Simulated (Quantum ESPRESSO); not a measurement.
**ZrO2 under changes of volume**

One of the cells (11.730 Å³/atom); the others are scaled copies at fixed shape and fractional positions:

```xyz
12
Lattice="5.1487 0.0000 0.0000 0.0000 5.2023 0.0000 -0.8478 0.0000 5.2552" Properties=species:S:1:pos:R:3 pbc="T T T"
Zr    0.8210    2.3946    3.7259
Zr    3.0560    4.9958    4.1568
Zr    3.4799    2.8077    1.5293
Zr    1.2449    0.2065    1.0983
O    -0.3601    0.8766    4.4474
O     4.2372    3.4777    3.4353
O     4.6611    4.3257    0.8077
O     0.0637    1.7246    1.8199
O     1.4816    3.8710    5.1459
O     2.3954    1.2699    2.7369
O     2.8193    1.3313    0.1093
O     1.9055    3.9324    2.5183
```

```yaml
Program: Quantum ESPRESSO 7.5
Functional: PBE
Potentials_or_basis: SSSP 1.3 efficiency PBE
Cutoff: 748 eV
Density_cutoff: 5987 eV
k_mesh: 5 × 5 × 5
Occupations: fermi-dirac, width 0.05 eV
Spin: no spin polarisation
```

```csv
volume (Å³/atom),energy over the lowest point (meV/atom),pressure (GPa),gap on the mesh (eV),largest force (eV/Å)
11.026,59.06,21.4,3.92,0.441
11.261,32.06,15.1,3.84,0.303
11.495,13.78,9.5,3.77,0.191
11.730,3.34,4.4,3.69,0.140
11.965,0.00,-0.2,3.62,0.182
12.199,3.05,-4.3,3.54,0.268
12.434,?,?,?,?
```

Q: What does the run at 12.434 Å³/atom give?

A: Energy over the lowest point 11.87 meV/atom; pressure -8.1 GPa; gap on the mesh 3.47 eV; largest force 0.360 eV/Å.

Worked out: A Birch-Murnaghan fit of order 3 (a polynomial in V^(-2/3)) to the other rows has its minimum at 11.97 Å³/atom with B0 = V·E''(V) = 223 GPa and B' = 4.1 at fixed shape and positions, which overstates the stiffness. It gives 11.94 meV/atom at 12.434 Å³/atom, against the run's 11.87, and -dE/dV = -7.9 GPa, against -8.1. A straight line through the other rows of the gap, of slope -3.73 eV per unit of ln V, extrapolates to 3.47 eV, against the run's 3.47.

Energies are extrapolated to zero smearing.

Caveats: an odd mesh through Γ misses points on the zone boundary, where band edges often lie. Spin-orbit coupling on Zr is left out.

Run times: 7 timed runs behind this (PBE single point; inputs of 12 atoms) took 1.7 to 2 min of wall time each (median 1.8 min), on 2 MPI ranks of Intel Xeon 6975P-C (Granite Rapids). Launch command: `OMP_NUM_THREADS=1 mpirun -n 2 pw.x -nk 2 -in pw.in > pw.out`. The hosts were shared with other jobs.
